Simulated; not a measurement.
Formation energy of LaOF

Level of theory: DFT, r²SCAN, scalar-relativistic, no spin polarisation; plane waves to 500 eV with PAW datasets, 8×8×8 k-mesh, Gaussian smearing of 0.05 eV. The datasets are the program's generated set soft_2.

The chain of runs began from a cell as deposited in COD, expanded in volume.

Symmetry: R-3m, No. 166, trigonal system. Conventional cell: a = 4.049 Å, b = 4.049 Å, c = 20.222 Å, α = 90.00°, β = 90.00°, γ = 120.00°. La (site symmetry 3m) is surrounded by 4 O at 2.41 to 2.42 Å and 4 F at 2.58 to 2.60 Å. O (site symmetry 3m) is surrounded by 4 La at 2.41 to 2.42 Å. F (site symmetry 3m) is surrounded by 4 La at 2.58 to 2.60 Å and 3 F at 2.78 Å and 3 O at 2.91 Å. (Neighbours are counted to 15 % beyond the shortest distance.)

The elements were computed in their standard states (gases as isolated molecules) with the same datasets, cutoff and functional. Total energies depend on the potentials used, so only differences within one code and one set of settings carry meaning.

Energy of the relaxed cell (6 atoms, smearing extrapolated to zero): -15299.979 eV. Elements, in eV/atom: La -6264.678, O -565.983, F -806.856.

What is the formation energy?

[-15299.979 − (2 × -6264.678 + 2 × -565.983 + 2 × -806.856)] / 6 = -4.16 eV/atom, or -401 kJ per mole of atoms.

The value is for 0 K, without zero-point energy and without any correction for the binding of gas molecules. Uncorrected semilocal values for oxides, chalcogenides and halides often miss by tenths of an eV an atom. A negative value shows stability against the elements alone, not against other compounds or structures.

Bader charges against formal ones: La +2.21 (+3), O −1.37 (−2), F −0.84 (−1). The cations give up 74 % of the formal charge; Bader charges stay under formal ones because the anions' density reaches into the cations' basins.

Formal charges La³⁺, O²⁻, F⁻ balance and leave closed shells on every ion, so a band insulator is expected, and the gap is 4.67 eV.

Semilocal functionals underestimate band gaps, commonly by a third or more. These numbers lack spin–orbit coupling.

The r2SCAN single point behind this (6 atoms in its input) took 79 s on 4 threads of AMD EPYC 7571, with a peak memory of 1 GiB. Command: `dft run input.yaml --threads 4 --pin off --max-ram 8192MiB --backend cpu --events-out ev --progress --plain --runs-dir out`. The host was shared, so the time is rough. The program was a development build.
